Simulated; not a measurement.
**Sr3Mg: what symmetry allows forces and stress to be**

```
CELL_PARAMETERS angstrom
-2.84465 2.84465 5.74004
2.84465 -2.84465 5.74004
2.84465 2.84465 -5.74004
ATOMIC_POSITIONS crystal
Sr 0.49579 0.49579 0.00000
Sr 0.25198 0.75198 0.50000
Sr 0.75198 0.25198 0.50000
Mg 0.00025 0.00025 0.00000
```

Method: DFT PBE, scalar-relativistic, plane waves, PAW.

Plane waves to 420 eV, a k mesh through Γ of 12×12×12 on the computed 4-atom cell and Gaussian smearing (0.10 eV); no spin polarisation.

This distorted cell has space group I4mm, with 8 operations.

Q: Without a calculation: in which directions can each atom feel a force?

A: A force must be left unchanged by every operation that keeps its atom in place, so it lies in the space that those operations leave fixed. Atoms that the group maps onto each other feel forces of one size.
| atom | site symmetry | operations at the site | equivalent to atom | allowed force (Cartesian) |
| --- | --- | --- | --- | --- |
| Sr1 | 4mm | 8 | 1 | along (0.00, 0.00, 1.00) |
| Sr2 | 2mm. | 4 | 2 | along (0.00, 0.00, 1.00) |
| Sr3 | 2mm. | 4 | 2 | along (0.00, 0.00, 1.00) |
| Mg4 | 4mm | 8 | 4 | along (0.00, 0.00, 1.00) |

That leaves 3 independent force components of 12, tied by 1 condition that the forces sum to zero, so 2 remain. A relaxation in this cell that keeps the symmetry moves the atoms in these directions alone.

Q: And the stress tensor?

A: It must be invariant under the point group, which leaves 2 independent components: yz, xz, xy vanish; xx = yy.

Q: Do the computed values obey this?

A: Yes. Forces (eV/Å):
```
Sr1  0.000  0.000  0.198
Sr2  0.000  0.000 -0.099
Sr3  0.000  0.000 -0.099
Mg4  0.000  0.000  0.001
```

Stress (GPa, compression positive, xx yy zz yz xz xy): -0.31 -0.31 -0.23 0.00 0.00 0.00. The program imposes the same operations on density, forces and stress, so this confirms the analysis and is no independent test of the calculation.

The PBE single point behind this (4 atoms in its input) took 47 s (wall time) on one thread (processor not recorded). The program was a development build.
